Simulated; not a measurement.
Runs of the program on SnP. The structure is cubic, space group Fm-3m (No. 225). Conventional cell: a = 5.559 Å, b = 5.559 Å, c = 5.559 Å, α = 90.00°, β = 90.00°, γ = 90.00°. Sn (site symmetry m-3m) has 6 P at 2.78 Å as nearest neighbours. P (site symmetry m-3m) is surrounded by 6 Sn at 2.78 Å. The cell comes from a database or a generator and needn't be the stable form of this composition.

| task | level | potentials or basis | spin | cell | k mesh | cutoff (eV) | smearing | moments locked | basis error allowed | mesh quality | gap on the mesh (eV) | pressure (GPa) | moment (μB) |
| --- | --- | --- | --- | --- | --- | --- | --- | --- | --- | --- | --- | --- | --- |
| projected density of states | r2SCAN | all-electron LAPW, scalar-relativistic | collinear, ferromagnetic start, moments held on the sites | as given | 8 × 8 × 8 | 209 | cold 0.1 eV | each atom's moment, at its start value | 0.0005 eV/atom | not flagged | - | - | 0.49 |
| single point | PBE-LYP | all-electron PAW datasets made for the crystal | collinear, random start | volume scaled by 0.96 | 8 × 8 × 8 | 260 | fermi-dirac 0.15 eV | - | - | not flagged | none | 11.1 | 0.00 |
| single point | PBE | all-electron LAPW, scalar-relativistic | off | atoms moved at random, drawn with an rms of 0.05 Å | 8 × 8 × 8 | 209 | fermi-dirac 0.05 eV | - | 0.001 eV/atom | not flagged | none | 1.6 | - |
| single point | PBE | all-electron LAPW, scalar-relativistic | off | as given | 8 × 8 × 8 | 191 | fermi-dirac 0.05 eV | - | 0.001 eV/atom | not flagged | none | (a) | - |
| atomic charges | PBEsol | all-electron LAPW, Dirac moment of small components | collinear, ferromagnetic start | as given | 8 × 8 × 8 | 192 | gaussian 0.01 eV | - | 0.001 eV/atom | not flagged | none | -2.0 | 0.00 |
| single point | PBE | all-electron LAPW, scalar-relativistic | off | as given | 4 × 4 × 4 | 175 | fermi-dirac 0.04 eV | - | 0.002 eV/atom | coarse | none | 1.1 | - |

Problem. Fill in the values left out.

Solution. (a) 1.3.

Caveats: some runs use coarse meshes; the starting moments weren't kept (some runs); the SCF stop doesn't bound the stress (some runs); each atom's moment is held at its typed value, so this isn't a free magnetic state (some runs); spin-orbit coupling is left out, which moves the levels of the heavy elements (some runs).

A k mesh can miss the band edges, and the runs leave out spin-orbit coupling on Sn.

A gap of «none» marks a metal or a gap under the smearing width.

The runs don't all hold the same shells in valence.

Run times: 6 timed runs behind this (inputs of 2 atoms) took 2.7 to 39 s of wall time each (median 13 s), on one thread of Intel Xeon 6975P-C (Granite Rapids). Of these: PBE single point (3 runs), 2.7 to 32 s each; PBE-LYP single point, 9.2 s. Launch command: `dft run input.yaml --threads 1 --pin off --max-ram 2560MiB --backend cpu --events-out ev --progress --plain --runs-dir out`. This isn't a like-for-like benchmark. The hosts were shared, so the times are rough. The program was a development build.
